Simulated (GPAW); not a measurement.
# HoTe in GPAW: convergence with smearing width (eV)

Input of the first run (smearing width (eV) 0.5); the others differ in this setting and in those tied to it:

The input run.py:

```python
from ase.dft.bandgap import bandgap
from ase.io import read, write
from ase.units import GPa
from gpaw import GPAW, PW

atoms = read('HoTe.xyz')
atoms.set_initial_magnetic_moments([4.0, 0.0])

calc = GPAW(mode=PW(800),
            xc='LDA',
            kpts={'size': (6, 6, 6), 'gamma': True},
            occupations={'name': 'fermi-dirac', 'width': 0.5},
            nbands=27,
            convergence={'density': 1e-05, 'energy': 1e-05},
            maxiter=100,
            txt='gpaw.txt')
atoms.calc = calc
energy = atoms.get_potential_energy()
forces = atoms.get_forces()
stress = atoms.get_stress()
calc.write('gs.gpw')
write('result.traj', atoms)
print(f'Energy: {energy:.6f} eV')
print('Forces (eV/A):')
print(forces.round(4))
print('Stress (GPa):', (stress / GPa).round(3))
print('Moments:', calc.get_magnetic_moments().round(3))
print('Fermi level:', round(calc.get_fermi_level(), 4), 'eV')
print(f'Gap: {bandgap(calc)[0]:.4f} eV, direct: {bandgap(calc, direct=True)[0]:.4f} eV')
```

HoTe.xyz

```xyz
2
Lattice="0.0000000000 3.0450000000 3.0450000000 3.0450000000 0.0000000000 3.0450000000 3.0450000000 3.0450000000 0.0000000000" Properties=species:S:1:pos:R:3 pbc="T T T"
Ho     0.0000000000      0.0000000000      0.0000000000
Te     3.0450000000      3.0450000000      3.0450000000
```

Potentials or basis: the program's PAW data sets (release 1.2.1) made for this functional, pw.

Run with:

```console
$ OMP_NUM_THREADS=1 python run.py
```

Hardware: 1 thread of Arm Neoverse V2, on a shared host.

**Question.** The values tried are 0.5, 0.3, 0.2, 0.15, 0.1, 0.05, 0.025, 0.01, loosest first. From which on does the largest site moment stay within 0.02 μB of the tightest run that finished?

**Answer.** From 0.3 on.

| smearing width (eV) | energy less the tightest run, at zero smearing (meV/atom) | pressure (GPa) | largest site moment (μB) | SCF cycles | CPU time (s) | peak memory (GiB) |
| --- | --- | --- | --- | --- | --- | --- |
| 0.5 | -467.65 | 0.76 | 3.27 | 16 | 77 | 0.25 |
| 0.3 | -273.03 | 0.34 | 3.34 | 17 | 80 | 0.25 |
| 0.2 | -163.36 | 0.14 | 3.33 | 17 | 81 | 0.25 |
| 0.15 | -110.27 | 0.00 | 3.33 | 17 | 79 | 0.25 |
| 0.1 | -60.75 | -0.18 | 3.33 | 17 | 82 | 0.25 |
| 0.05 | -19.27 | -0.46 | 3.33 | 18 | 86 | 0.25 |
| 0.025 | -5.11 | -0.65 | 3.34 | 18 | 86 | 0.25 |
| 0.01 | 0.00 | -0.75 | 3.34 | 18 | 85 | 0.25 |

Not settled before the last step: the energy (to 1 meV/atom), the pressure (to 0.1 GPa). Narrower smearing needs a denser k mesh, so at a fixed mesh the narrowest width isn't the most accurate. The tightest run that finished is the yardstick and may itself not be fully converged.

Caveat, for the tightest run too: one-centre terms of the f shell are cut off; the magnetic or orbital state may not be the lowest; spin-orbit coupling is left out, which moves the levels of the heavy elements; without U or exact exchange the f levels are misplaced, which can close gaps and shift moments and volumes. The state reached can hang on the start; a lower one may exist.
